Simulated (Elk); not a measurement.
A series in volume per atom on PtSe2

All results are calculated (Elk 11.2.3 patched). All-electron APW+lo DFT of a crystal at fixed atoms; charges and moments inside the muffin-tin spheres and between them, moments signed along the start.

Cell of the first row (space group P-3m1, No. 164):
```
CELL_PARAMETERS angstrom
3.64140 0.00000 0.00000
-1.82070 3.15360 0.00000
0.00000 0.00000 5.70130
ATOMIC_POSITIONS crystal
Pt 0.00000 0.00000 0.00000
Se 0.66667 0.33333 0.77461
Se 0.33333 0.66667 0.22539
```

Settings of every row: method all-electron APW+lo; functional PBE; relativity scalar; k mesh 9x9x5; filling fermi-dirac; smearing width 0.0272 eV; radius times cutoff 8; density cutoff 16 1/bohr; wave l max 10; potential l max 7; inner l max 3; radial mesh scale 2; empty states per atom 8; radial step 4; loop limit 120; point nuclei yes; added local orbitals none.

Atom:
```
element  start moment (sign of the seed field)  sphere radius (Å)
     Pt                                      0             1.2436
     Se                                      0             1.0689
     Se                                      0             1.0689
```

Limits: a layered crystal: even scaling strains the bonds within the layers, so this curve is stiffer than the crystal under pressure; no spin-orbit coupling on heavy atoms; the cell comes from a prototype or a list of computed structures and needn't be the stable phase.

```
row  volume per atom (Å³)  interstitial charge (electrons)
  1                21.823                                ?
  2                22.288                           7.3839
  3                22.752                           7.4415
  4                22.984                           7.4689
  5                23.216                           7.4954
  6                23.449                           7.5209
  7                23.681                           7.5456
  8                24.145                           7.5926
  9                24.609                           7.6365
```

Question: what interstitial charge should row 1 give?

Worked fit of interstitial charge. Take t = volume per atom − 23, in Å³. The shown rows have t = -0.712, -0.248, -0.016, 0.216, 0.449, 0.681, 1.145, 1.609. Least squares give interstitial charge = 7.47059 + 0.115844 × t − 0.007971 × t² electrons; a straight line predicts inner rows, each left out in turn, worse (root mean square 0.0032 against 0.0002 electrons). The rows lie off it by -0.0002, 0.0001, 0.0002, 0.0002, -0.0001, -0.0002, -0.0002, 0.0002. The withheld row has t = -1.177, so the fit gives 7.47059 + 0.115844 × (-1.177) − 0.007971 × (-1.177)² = 7.3232 electrons.

The calculation gave 7.3221 electrons. The fit lies 0.0011 electrons (0.35 % of the column's range) above it; its largest miss of a shown row is 0.0002 electrons. This row lies beyond the range of the fit.

Timing: 9 timed runs behind this (inputs of 3 atoms) took 2.2 to 4 min of wall time each (median 3.5 min), on one thread of Arm Neoverse N1 or Arm Neoverse V1. Launch command: `OMP_NUM_THREADS=1 elk`. The hosts were shared with other jobs.
